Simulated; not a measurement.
RuTe2 (Pnnm) from a database structure, relaxed with r2SCAN, was run under altered settings. All numbers are computed, without spin polarisation but where a row says otherwise.

```xyz
6
Lattice="5.3324 0.0000 0.0000 0.0000 6.4405 0.0000 0.0000 0.0000 4.0398" Properties=species:S:1:pos:R:3 pbc="T T T"
Te    1.1710    2.3645    0.0000
Te    4.1614    4.0760    0.0000
Te    3.8373    0.8558    2.0199
Te    1.4952    5.5848    2.0199
Ru    0.0000    0.0000    0.0000
Ru    2.6662    3.2203    2.0199
```

The base run's other keys:
```yaml
kpoints:
  mp_grid: { grid: [2, 2, 4] }
hamiltonian:
  xc: hse06
scf:
  occupations: { method: fixed }
  n_extra_bands: 5
```

It takes 21 iterations with 2685 plane waves at 420 eV and 12 k points, and leaves a mean stress of -2.50 GPa. The gap over this mesh is 1.462 eV. It ran on 4 threads of Arm Neoverse N1, on a shared host.

Outcomes, with energy and stress as changes against the base:
```tsv
setting	outcome	ΔF (meV/atom)	Δ mean stress (GPa)	gap on the mesh (eV)	iterations	wall time
PBE hybrid, exx coeff 0.2, omega 0.2078 1/Å	converged	–	+0.7	1.273	20	51 s
scf.n_extra_bands: 1	converged	0.0	0.0	1.462	24	61 s
```
A dash marks a value that wasn't obtained or can't be compared. Stress is positive in compression. The base took 59 s. The base's mesh is coarse for a hybrid, so its own values aren't converged.

- PBE hybrid, exx coeff 0.2, omega 0.2078 1/Å. That is 20 % exact exchange, screened with ω = 0.2078 1/Å, against HSE06's 25 % screened at 0.208 1/Å. The mean stress moves by +0.7 GPa and the gap on the mesh by -0.190 eV (to 1.273). Totals of different functionals aren't comparable. The program warns that on this mesh the truncation of the exchange isn't bounded, so part of the change can be an error of the mesh.

Within 1 meV an atom, 0.1 GPa and 0.005 eV of the base stay: scf.n_extra_bands: 1.

Spin-orbit coupling is left out, which matters wherever the heavy atoms make up the band edges.

The stress of a hybrid is loosely converged in these runs.

The meshes of the hybrids are coarse, so their gaps aren't converged to the digits shown.
